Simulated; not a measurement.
## ZrPt (CsCl-type structure)

**What was measured.** A cell as deposited of cubic ZrPt (space group Pm-3m), temperature not stated, from the Crystallography Open Database (1964), has a = 3.310 Å and 18.13 Å³/atom.

Level of theory: DFT, PBEsol, scalar-relativistic, no spin polarisation; plane waves to 420 eV with PAW datasets, Γ-centred 10×10×10 mesh, 0.05 eV Gaussian smearing; PAW files: the program's generated set soft_2.

```cif
data_structure
_symmetry_space_group_name_H-M 'Pm-3m'
_symmetry_Int_Tables_number 221
_cell_length_a 3.3143
_cell_length_b 3.3143
_cell_length_c 3.3143
_cell_angle_alpha 90.000
_cell_angle_beta 90.000
_cell_angle_gamma 90.000
_cell_volume 36.41
loop_
_atom_site_label
_atom_site_type_symbol
_atom_site_symmetry_multiplicity
_atom_site_Wyckoff_symbol
_atom_site_fract_x
_atom_site_fract_y
_atom_site_fract_z
_atom_site_occupancy
Zr1 Zr 1 a 0.00000 0.00000 0.00000 1
Pt1 Pt 1 b 0.50000 0.50000 0.50000 1
```

The start was a prototype's sites filled with these elements; the Crystallography Open Database holds the compound in this structure.

The cell above was scaled in volume, its shape and atoms being fixed by the lattice's symmetry. Energies are counted from the cell above.

The cell is relaxed to zero pressure at this level.

```csv
V (Å³/atom),ΔE (meV/atom),P from the stress (GPa)
17.476,18.03,8.20
17.840,4.36,3.89
18.204,0.00,0.00
18.568,4.05,-3.50
18.932,15.65,-6.64
```

Q: Do the energies and the pressures agree? Compare −ΔE/ΔV between neighbouring points (1 meV/Å³ = 0.1602 GPa) with the mean of their pressures.

A: 
| interval (Å³/atom) | −ΔE/ΔV (GPa) | mean P (GPa) |
| --- | --- | --- |
| 17.48 to 17.84 | 6.0 | 6.0 |
| 17.84 to 18.20 | 1.9 | 1.9 |
| 18.20 to 18.57 | -1.8 | -1.7 |
| 18.57 to 18.93 | -5.1 | -5.1 |
They differ by 0.04 GPa at most.

Q: What do the two routes give for V0, B0 and B0′?

A: A third-order Birch–Murnaghan fit of the energies: V0 = 18.20 Å³/atom, B0 = 185 GPa, B0′ = 4.2. A polynomial of P in ln V, with B = −dP/d ln V at P = 0: V0 = 18.20 Å³/atom, B0 = 184 GPa, B0′ = 4.3.

B0·V0 = 184.6 GPa × 18.20 Å³ = 20.97 eV/atom sets the scale: near the minimum ΔE ≈ ½ B0 V0 x², with x = V/V0 − 1, and a pressure of 1.8 GPa squeezes the volume by about 1 %. At the ends of the curve: x = −4.0 % predicts 16.8 meV/atom and the run gives 18.0; x = +4.0 % predicts 16.7 meV/atom and the run gives 15.7. The lopsidedness is anharmonic: atoms resist being pushed together more than being pulled apart.

**Against experiment.** PBEsol gives 3.314 Å and 18.20 Å³/atom, +0.4 % in volume (+0.1 % in length) from the database's cell. Agreement this close is partly luck: the calculation is for a static lattice, the crystal has zero-point motion and thermal expansion.

Spin–orbit coupling, which matters for such heavy elements, is left out. The run is a metal.

The energy and stress routes describe the same smooth minimum, so the bulk modulus of about 185 GPa is a well-determined property of this cubic cell at the chosen level of theory. It lies well above that of elemental zirconium and below that of platinum, and the volume per atom is smaller than the average of the two metals. Both features fit the strong bonding expected between an early and a late transition metal. Zirconium's sparsely filled d shell mixes with platinum's nearly full one, largely bonding states are occupied, and some charge probably shifts towards the more electronegative platinum. The curve itself can't separate this covalent part from the polar one.

The minimum establishes equilibrium only against uniform compression and expansion. ZrPt is known to take the CsCl-type structure at high temperature and an orthorhombic one on cooling, and a scan that keeps the cubic symmetry can't detect the shears and atomic shuffles that connect them.

Cost: 5 of the runs behind this (PBEsol single point; inputs of 2 atoms) took 1.3 to 3.4 s of wall time each (median 1.3 s), on 4 threads (processor not recorded). The program was a development build.
